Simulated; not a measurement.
**CdTe (F-43m), clamped-ion strain scan**

Theory: DFT PBE, scalar-relativistic, plane waves, PAW. The runs took a 420 eV cutoff, a Γ-centred 10×10×10 mesh and Gaussian smearing (0.05 eV). No spin polarisation. Energies are free energies at this smearing, counted from the undisturbed cell; pressure is positive in compression.

The starting cell (relaxed at this level):

```xyz
2
Lattice="0.0000 3.3087 3.3087 3.3087 0.0000 3.3087 3.3087 3.3087 0.0000" Properties=species:S:1:pos:R:3 pbc="T T T"
Cd    0.0000    0.0000    0.0000
Te    4.9630    4.9630    4.9630
```

The cell is strained by ε times the Voigt pattern (0, 0, 0, 1, 0, 0) (xx, yy, zz, yz, xz, xy; engineering shear) with fractional coordinates fixed.

```
      ε  ΔE (meV/atom)
-0.0400            5.6
-0.0200            1.4
 0.0000            0.0
 0.0050            0.1
 0.0100            0.4
 0.0150            0.8
 0.0250            2.2
 0.0300            3.2
 0.0350            4.3
```

By symmetry 0.0400 repeats -0.0400, -0.0300 repeats 0.0300, 0.0200 repeats -0.0200, -0.0100 repeats 0.0100 in energy, with the opposite slope along the path.

Time and hardware: 9 of the runs behind this (PBE single point; inputs of 2 atoms) took 10 to 41 s of wall time each (median 30 s), on one thread of Intel Xeon Platinum 8175M (Skylake/Cascade Lake). The hosts were shared, so the times are rough. The program was a development build.
